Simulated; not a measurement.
# What moves the field gradients of Mo3S4?

Cell of run 1: a computed structure from the Materials Project (it need not be an observed phase).

Space group R-3:H (No. 148); a = 9.2889, c = 10.9841 Å, γ = 120.00°.

| site | Wyckoff | site symmetry | x | y | z |
| --- | --- | --- | --- | --- | --- |
| Mo | 18f | 1 | 0.0160 | 0.1772 | 0.3893 |
| S7 | 18f | 1 | 0.7150 | 0.0297 | 0.4180 |
| S13 | 6c | 3. | 0.0000 | 0.0000 | 0.2210 |

One atom of each set is listed; the run and its k-mesh use a cell of 14 atoms with edges of 6.49, 6.49, 6.49 Å.

All runs are DFT with the program (plane waves and PAW, scalar-relativistic unless spin–orbit coupling is named, Γ-centred meshes, Fermi–Dirac smearing where given) in this cell.

Run 1: PBE, gradients read without the response of the cores, atoms as given; 420 eV, 5×5×5 k-points, smearing 0.05 eV.
Run 2: r2SCAN, gradients read without the response of the cores, atoms as given; 500 eV, 5×5×5 k-points, smearing 0.05 eV.
Run 3: PBE with spin–orbit coupling, gradients read without the response of the cores, atoms as given; 420 eV, 5×5×5 k-points, smearing 0.05 eV.

Task: What does each run give, and what moves the gradients most?

Result: 

| run | Mo V_zz (η) | S7 V_zz (η) | S13 V_zz (η) |
| --- | --- | --- | --- |
| 1 | 1.69 (1.00) | -4.15 (0.85) | -1.22 (0.00) |
| 2 | -1.67 (0.90) | -4.39 (0.87) | -1.25 (0.00) |
| 3 | 1.69 (0.99) | -4.15 (0.84) | -1.23 (0.00) |

V_zz in 10²¹ V/m². Against run 1, the gradient tensors on these sites move by at most 0.29 in run 2 (S7), 0.02 in run 3 (Mo). Taken one at a time, the functional (r2SCAN with its higher cutoff) moves the tensors on these sites by up to 0.29 (largest principal value of the change, on S7), spin–orbit coupling by 0.02 (Mo). On some sites the largest principal value moves to another axis from run to run, and the sign of V_zz can flip with it. On Mo η is near 1, so the change of sign is little more than a relabelling of axes.

In runs 1, 2, 3 there is no gap above 0.1 eV, so the gradients can move by 10 % or more with the k-mesh. In run 2 the atoms aren't at the calculated equilibrium (largest force 0.42 eV/Å).

Timing: 3 timed runs behind this (inputs of 14 atoms) took 23 s to 3.6 min of wall time each, on one thread of AMD EPYC 9R14 (Zen 4). Launch command: `dft run input.yaml --threads 1 --pin off --max-ram 3072MiB --backend cpu --events-out ev --progress --plain --runs-dir out`. The hosts were shared, and the program was a development build.
